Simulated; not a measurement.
Level of theory: DFT PBE, scalar-relativistic, plane waves, PAW, and for the lanthanide a 4f-in-core norm-conserving potential. Cutoff 660 eV, Γ-centred meshes of about 0.25 Å⁻¹ or finer for metals and 0.3 Å⁻¹ for insulators (2π included), Gaussian smearing. No spin polarisation. Cell and atoms relax within the symmetry of the start, first on a coarse mesh.

One candidate of a structure search for NdAs was built on the sites of a database cell of HfIr (P2_1/m), with a guessed size:

```
Nd As
1.0
     3.66365    0.00000    0.00000
     0.00000    5.18243    0.00000
    -1.72876    0.00000    5.88011
Nd As
2 2
Cartesian
  2.7909 1.2956 1.2544
  -0.8560 3.8868 4.6257
  0.9681 1.2956 4.0224
  0.9668 3.8868 1.8578
```

Question: What does it relax into?

Answer: It goes from P2_1/m at 27.9 Å³/atom to Cmcm at 26.3 Å³/atom. Conventional cell: a = 4.035 Å, b = 11.602 Å, c = 4.498 Å. Around Nd lie 5 As at 2.96–3.02 Å and 2 As at 3.48 Å; As is surrounded by 5 Nd at 2.96–3.02 Å and 2 Nd at 3.48 Å.

Space group Cmcm (No. 63). a = 4.035 Å, b = 11.602 Å, c = 4.498 Å, α = 90.00°, β = 90.00°, γ = 90.00°
| atom | site | symmetry | x | y | z |
| --- | --- | --- | --- | --- | --- |
| Nd | 4c | m2m | 0.5000 | 0.6272 | 0.2500 |
| As | 4c | m2m | 0.5000 | 0.8826 | 0.2500 |

Question: Compare it with the best structure found for NdAs at this level.

Answer: It lies 203 meV/atom above the lowest cell, into which a cell as deposited in COD also relaxes. That cell is of the rock salt type. Space group Fm-3m (No. 225), cubic, a = 6.028 Å. Nd has 6 As at 3.01 Å; As is surrounded by 6 Nd at 3.01 Å. Counting As atoms around Nd (those within 1.25 times the shortest such distance or 1.15 times the sum of covalent radii, 1.27 where that leaves under three; a plus sign parts nearer from farther groups), the guess's end has Nd 5+2 and the lowest cell has Nd 6. The lowest cell has 27.4 Å³/atom and no gap on its mesh; the guess's end has none either.

The zero gap of Cmcm may come from the functional, which often closes small gaps, or the cell may be a true semimetal. The guess's end is held by its symmetry and can be a saddle point. Forms with larger cells weren't tried and may lie lower. Some structure types and database cells were kept out of the candidates from the start, so a known form may be missing.

The lanthanide is trivalent by construction, without f bands, f moments or other valences.

Timing: 5 of the runs behind this (PBE cell relaxation; inputs of 2 to 4 atoms) took 36 s to 3.8 min of wall time each (median 41 s), on one thread of Arm Neoverse V2. Launch command: `dft run input.yaml --threads 1 --pin off --max-ram 2816MiB --backend cpu --events-out ev --progress --plain --runs-dir out`. The hosts were shared, and the program was a development build.
